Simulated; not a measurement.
# SrTi4P6O24 — Ti-49 NMR of the central transition

Cell: a Materials Project structure (computed, not necessarily an observed phase).

Space group R-3:H (No. 148); a = 8.4799, c = 22.7759 Å, γ = 120.00°.

```
site  Wyckoff  site symmetry       x       y       z
  Sr       3a            -3.  0.0000  0.0000  0.0000
 Ti2       6c             3.  0.0000  0.0000  0.3561
 Ti4       6c             3.  0.0000  0.0000  0.8503
   P      18f              1  0.0478  0.3844  0.4149
 O12      18f              1  0.7869  0.8482  0.4021
 O18      18f              1  0.1541  0.6698  0.5759
 O23      18f              1  0.6829  0.1547  0.5279
 O29      18f              1  0.1477  0.9330  0.6964
```

One atom of each set is listed; the run and its k-mesh use a cell of 35 atoms with edges of 9.03, 9.03, 9.03 Å.

The numbers come from a DFT calculation (r2SCAN, plane waves and PAW, scalar-relativistic, 500 eV cutoff, Γ-centred 3×3×3 k-points, Fermi–Dirac smearing 0.02 eV).

Ti-49 has I = 7/2 and Q = 247.0 mb (Pyykkö 2018); at 23.5 T its Larmor frequency is ν₀ = 56.5 MHz. Only the quadrupole interaction is simulated: positions count from each site's isotropic chemical shift, and J coupling is left out, as are shift anisotropy and dipolar coupling, which fast spinning averages.

Question: Give C_Q, η, the quadrupolar product P_Q = |C_Q|(1 + η²/3)^½, the second-order isotropic shift and the breadth of the pattern (fast magic-angle spinning) for each Ti site.

Answer: 

| site | first shell | C_Q (MHz) | η | P_Q (MHz) | δ_QIS (ppm) | breadth (kHz) |
| --- | --- | --- | --- | --- | --- | --- |
| Ti2 | 6 O at 1.92–2.01 Å | 4.72 | 0.00 | 4.72 | -17.8 | 2.15 |
| Ti4 | 6 O at 1.89–2.04 Å | -3.41 | 0.00 | 3.41 | -9.29 | 1.12 |

δ_QIS = −(ν_Q²/30ν₀²)[I(I+1) − 3/4](1 + η²/3) × 10⁶ ppm with ν_Q = 3|C_Q|/[2I(2I−1)]; it falls as 1/B₀² in ppm, and the breadth as 1/B₀ in kHz.

An axis of threefold or higher order runs through Ti2 and Ti4, so V_zz lies along it and η is zero.

At this cell the principal stresses reach 5 GPa in size with r2SCAN, which can matter for small gradients. The largest force is 0.3 eV/Å, so the atoms aren't at the calculated equilibrium and relaxing them would move these values.

The run behind this (35 atoms in its input) took 78 s of wall time on one thread of Intel Xeon 6975P-C (Granite Rapids). Command: `dft run input.yaml --threads 1 --pin off --max-ram 2560MiB --backend cpu --events-out ev --progress --plain --runs-dir out`. The host was shared, so the time is rough. The program was a development build.
